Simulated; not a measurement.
Crystal: GaP.

```
CELL_PARAMETERS angstrom
1.94302 1.12180 6.43081
-1.94302 1.12180 6.43081
0.00000 -2.24360 6.43081
ATOMIC_POSITIONS crystal
Ga 0.56463 0.56463 0.56463
Ga 0.43537 0.43537 0.43537
P 0.94261 0.94261 0.94261
P 0.05739 0.05739 0.05739
```

Measurements of this composition are mostly on another form, of space group No. 216.

Base run:

```yaml
Program: an electronic-structure code
Functional: LDA
Potentials_or_basis: all-electron LAPW, scalar-relativistic
Cutoff: 285 eV (chosen from the basis error)
Basis_error_allowed: 0.002 eV/atom
k_mesh: 8 × 8 × 8
Occupations: fermi-dirac, width 0.05 eV
Spin: no spin polarisation
```

Its results: band gap on the k mesh 0.71 eV, indirect (least direct gap 0.96 eV); pressure -4.8 GPa; largest force 0.125 eV/Å.

Task: The run is repeated on the same cell with these changes: functional from LDA to r2SCAN. What comes out?

Result: Band gap on the k mesh 1.07 eV, indirect (least direct gap 1.48 eV); pressure -2.3 GPa; largest force 0.067 eV/Å.

r2SCAN gives the wider gap, since meta-GGAs in the generalised Kohn-Sham scheme recover part of the derivative discontinuity.

A k mesh can miss the band edges.

Wall times with 4 atoms in the input: LDA band structure, 28 s; r2SCAN band structure, 31 s. They ran on 2 threads of Arm Neoverse V1. Each time covers all that its run computed. The hosts were shared with other jobs. The program was a development build.
